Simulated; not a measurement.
# Calculated with an electronic-structure code: YbMg2Sb2, relaxation

Launch command:

```bash
dft run input.yaml --threads 2 --pin off --max-ram 4096MiB --backend cpu --events-out ev --progress --plain --runs-dir out
```

input.yaml:

```yaml
crystal:
  lattice:
    - [4.59535958, 0.0, 0.0]
    - [-4.59535958, 7.95939997, 0.0]
    - [0.0, 0.0, 7.45140026]
  atoms:
    - { symbol: Sb, position: [0.6667, 0.16665, 0.24529] }
    - { symbol: Sb, position: [0.6667, 0.66665, 0.24529] }
    - { symbol: Sb, position: [0.3333, 0.33335, 0.75471] }
    - { symbol: Sb, position: [0.3333, 0.83335, 0.75471] }
    - { symbol: Yb, position: [0.0, 0.0, 0.0] }
    - { symbol: Yb, position: [0.0, 0.5, 0.0] }
    - { symbol: Mg, position: [0.6667, 0.16665, 0.6317] }
    - { symbol: Mg, position: [0.6667, 0.66665, 0.6317] }
    - { symbol: Mg, position: [0.3333, 0.33335, 0.3683] }
    - { symbol: Mg, position: [0.3333, 0.83335, 0.3683] }
kpoints:
  mp_grid: { grid: [6, 3, 3], shift: [0, 0, 0] }
magnetization:
  spin_polarized: true
scf:
  occupations: { method: fermi_dirac }
  lower_state_search: "off"
hamiltonian:
  pseudopotentials: { kind: paw }
  xc: pbe
basis:
  ecutwfc: 420
  fft_grid_basis: typed
relax:
  max_steps: 40
  cell: { p_target: 5.0 }
output:
  forces: true
  stress: true
  eigenvalues: true
  bader: true
  populations: true
  elf: true
  write_potential: true
  volumetric_format: npy
  dos:
    e_range: [-12, 8]
    de: 0.05
    projected: { site_lists: { Mg: [Mg], Sb: [Sb], Yb: [Yb] } }
  write_density: true
checkpoint:
  read: saved_state
```

Origin of the cell: a database entry, scaled a little.

The smearing width isn't typed, so it takes its default of 0.1 eV.

The saved state is a converged single point of the same cell.

Steps («new basis» is an SCF on plane waves selected anew at the same cell):

| step | ΔH (meV/atom) | max force component (eV/Å) | P (GPa) | volume (Å³) | SCF iterations | step was |
| --- | --- | --- | --- | --- | --- | --- |
| 1 | 0.0 | 0.280 | 1.96 | 272.54 | 12 | accepted |
| 2 | -15.3 | 0.293 | 6.97 | 248.03 | 12 | accepted |
| 3 | -22.8 | 0.025 | 4.82 | 256.97 | 13 | accepted |
| 4 | -22.9 | 0.002 | 4.98 | 256.21 | 9 | accepted |
| 5 | -22.6 | 0.002 | 4.98 | 256.21 | 10 | new basis |

Step 1, with forces in eV/Å:

```xyz
10
Lattice="4.595 0.000 0.000 -4.595 7.959 0.000 0.000 0.000 7.451" Properties=species:S:1:pos:R:3:forces:R:3 pbc="T T T" step=1
Sb    2.298    1.326    1.828   -0.002    0.001   -0.280
Sb    0.000    5.306    1.828   -0.002    0.001   -0.280
Sb    0.000    2.653    5.624    0.002   -0.001    0.280
Sb   -2.298    6.633    5.624    0.002   -0.001    0.280
Yb    0.000    0.000    0.000    0.000    0.000    0.000
Yb   -2.298    3.980    0.000    0.000    0.000    0.000
Mg    2.298    1.326    4.707   -0.002    0.001    0.045
Mg    0.000    5.306    4.707   -0.002    0.001    0.045
Mg    0.000    2.653    2.744    0.002   -0.001   -0.045
Mg   -2.298    6.633    2.744    0.002   -0.001   -0.045
```

Step 2, with forces in eV/Å:

```xyz
10
Lattice="4.495 0.000 0.000 -4.494 7.785 0.000 0.000 0.000 7.089" Properties=species:S:1:pos:R:3:forces:R:3 pbc="T T T" step=2
Sb    2.247    1.298    1.630    0.001   -0.001    0.293
Sb    0.000    5.190    1.630    0.001   -0.001    0.293
Sb    0.000    2.595    5.459   -0.001    0.001   -0.293
Sb   -2.247    6.487    5.459   -0.001    0.001   -0.293
Yb    0.000    0.000    0.000    0.000    0.000    0.000
Yb   -2.247    3.892    0.000    0.000    0.000    0.000
Mg    2.247    1.298    4.482    0.001   -0.001    0.029
Mg    0.000    5.190    4.482    0.001   -0.001    0.029
Mg    0.000    2.595    2.606   -0.001    0.001   -0.029
Mg   -2.247    6.487    2.606   -0.001    0.001   -0.029
```

Step 3, with forces in eV/Å:

```xyz
10
Lattice="4.557 0.000 0.000 -4.557 7.894 0.000 0.000 0.000 7.143" Properties=species:S:1:pos:R:3:forces:R:3 pbc="T T T" step=3
Sb    2.279    1.316    1.690    0.000    0.000   -0.025
Sb    0.000    5.262    1.690    0.000    0.000   -0.025
Sb    0.000    2.631    5.453    0.000    0.000    0.025
Sb   -2.279    6.578    5.453    0.000    0.000    0.025
Yb    0.000    0.000    0.000    0.000    0.000    0.000
Yb   -2.279    3.947    0.000    0.000    0.000    0.000
Mg    2.279    1.316    4.537    0.000    0.000    0.018
Mg    0.000    5.262    4.537    0.000    0.000    0.018
Mg    0.000    2.631    2.606    0.000    0.000   -0.018
Mg   -2.279    6.578    2.606    0.000    0.000   -0.018
```

Step 5, with forces in eV/Å:

```xyz
10
Lattice="4.553 0.000 0.000 -4.553 7.886 0.000 0.000 0.000 7.135" Properties=species:S:1:pos:R:3:forces:R:3 pbc="T T T" step=5
Sb    2.277    1.314    1.684    0.000    0.000    0.002
Sb    0.000    5.258    1.684    0.000    0.000    0.002
Sb    0.000    2.629    5.451    0.000    0.000   -0.002
Sb   -2.277    6.572    5.451    0.000    0.000   -0.002
Yb    0.000    0.000    0.000    0.000    0.000    0.000
Yb   -2.277    3.943    0.000    0.000    0.000    0.000
Mg    2.277    1.314    4.535    0.000    0.000   -0.001
Mg    0.000    5.258    4.535    0.000    0.000   -0.001
Mg    0.000    2.629    2.600    0.000    0.000    0.001
Mg   -2.277    6.572    2.600    0.000    0.000    0.001
```

* Enthalpy lowered by: 22.6 meV/atom
* Volume change: -5.99 %
* Final pressure: 4.98 GPa
* Relaxation steps listed: 5
* Gap on the mesh: none (metal)

Caveats: f shells without a U or exact exchange are poorly placed; no spin-orbit coupling, though heavy elements are present; spin is on but no moment was typed; the relaxation held the start's symmetry, so the end may be a saddle point.

It ran for 4.5 min on 2 threads of Arm Neoverse V1 (shared host), peak memory 1.2 GiB, from a saved density.
